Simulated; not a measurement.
Run this with the DFT code, driven from Python and show what comes out.

Script `convert_hopt3.py`:
```python
"""Chain to YAML and back, for HoPt3."""

from pathlib import Path

import dft as az
import numpy as np


def main() -> None:
    vectors = np.array([
        [4.058, 0.0, 0.0],
        [0.0, 4.058, 0.0],
        [0.0, 0.0, 4.058],
    ])
    hopt3 = (
        az.Lattice.of(vectors)
        .atom("Ho", [0.0, 0.0, 0.0])
        .atom("Pt", [0.0, 0.5, 0.5])
        .atom("Pt", [0.5, 0.0, 0.5])
        .atom("Pt", [0.5, 0.5, 0.0])
        .moments(Ho=4)
    )

    calculation = hopt3.calculation()
    calculation = calculation.basis(470)
    calculation = calculation.kpoints(6, 6, 6).functional("pbesol")
    calculation = calculation.occupations("cold", width=0.1)
    calculation = calculation.spin("collinear")
    calculation = calculation.phonons("dfpt", mesh=2)
    Path("written.yaml").write_text(calculation.to_yaml())
    back = az.Calculation.from_yaml("written.yaml")
    print(back.to_python())
    print("same input:", back.to_yaml() == calculation.to_yaml())


if __name__ == "__main__":
    main()
```

Running `python convert_hopt3.py` prints:
```text
(
    az.Lattice.of(((4.058, 0.0, 0.0), (0.0, 4.058, 0.0), (0.0, 0.0, 4.058)))
    .atom("Ho", (0.0, 0.0, 0.0))
    .atom("Pt", (0.0, 0.5, 0.5))
    .atom("Pt", (0.5, 0.0, 0.5))
    .atom("Pt", (0.5, 0.5, 0.0))
    .moments({"Ho": 4.0})
    .calculation()
    .basis(cutoff=470.0)
    .kpoints(6, 6, 6)
    .functional("pbesol")
    .spin("collinear")
    .occupations(method="cold", width=0.1)
    .phonons(method="dfpt", mesh=(2, 2, 2))
)

same input: True
```

File `written.yaml` afterwards:
```yaml
crystal:
  lattice:
    - [4.058, 0.0, 0.0]
    - [0.0, 4.058, 0.0]
    - [0.0, 0.0, 4.058]
  atoms:
    - { symbol: Ho, position: [0.0, 0.0, 0.0] }
    - { symbol: Pt, position: [0.0, 0.5, 0.5] }
    - { symbol: Pt, position: [0.5, 0.0, 0.5] }
    - { symbol: Pt, position: [0.5, 0.5, 0.0] }
basis:
  ecutwfc: 470.0
kpoints:
  mp_grid:
    grid: [6, 6, 6]
hamiltonian:
  xc: pbesol
magnetization:
  spin_polarized: true
  per_species:
    Ho: 4.0
scf:
  occupations:
    method: cold
    width: 0.1
phonons:
  method: dfpt
  qmesh: [2, 2, 2]
```

The input is only written out: it wasn't run, and its settings aren't tested.

The run behind this (4 atoms in its input) needed 0.5 s (wall time) on one thread of Arm Neoverse V1. The host was shared with other jobs. The program was a development build.
